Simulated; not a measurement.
**TaS2 under changes of volume**

One of the cells (20.351 Å³/atom); the others are scaled copies at fixed shape and fractional positions:

```xyz
3
Lattice="1.6688 0.9635 6.3284 -1.6688 0.9635 6.3284 0.0000 -1.9270 6.3284" Properties=species:S:1:pos:R:3 pbc="T T T"
Ta    0.0000    0.0000    3.1658
S     0.0000    0.0000    7.9443
S     0.0000    0.0000   11.0457
```

Measurements of this composition are mostly on another form, of space group No. 194.

* Program: an electronic-structure code
* Functional: PBE
* Potentials or basis: built-in PAW
* Cutoff: 420 eV (not typed: the program's choice for these potentials)
* k mesh: 9 × 9 × 9
* Occupations: fermi-dirac, width 0.05 eV
* Spin: no spin polarisation

```tsv
volume (Å³/atom)	energy over the lowest point (meV/atom)	pressure (GPa)	largest force (eV/Å)
19.130	43.41	10.4	1.221
19.537	21.32	7.1	0.849
19.944	?	?	?
20.351	0.36	1.4	0.185
20.758	0.00	-1.0	0.114
21.165	5.52	-3.2	0.387
21.572	16.32	-5.2	0.641
```

Q: What does the run at 19.944 Å³/atom give?

A: Energy over the lowest point 7.23 meV/atom; pressure 4.1 GPa; largest force 0.504 eV/Å.

Worked out: A Birch-Murnaghan fit of order 3 (a polynomial in V^(-2/3)) to the other rows has its minimum at 20.58 Å³/atom with B0 = V·E''(V) = 122 GPa and B' = 4.2 at fixed shape and positions, which overstates the stiffness. It gives 7.23 meV/atom at 19.944 Å³/atom, against the run's 7.23, and -dE/dV = 4.1 GPa, against 4.1.

Energies are extrapolated to zero smearing.

Caveats: forces of over 1 eV/Å show positions far from the minimum, so gaps and moduli don't describe the material at rest (some runs).

Time and hardware: 7 timed runs behind this (PBE single point; inputs of 3 atoms) took 1.9 to 3.6 s of wall time each (median 2.1 s), on 2 threads of Intel Xeon 6975P-C (Granite Rapids). Launch command: `dft run input.yaml --threads 2 --pin off --max-ram 5120MiB --backend cpu --events-out ev --progress --plain --runs-dir out`. The hosts were shared, so the times are rough. The program was a development build.
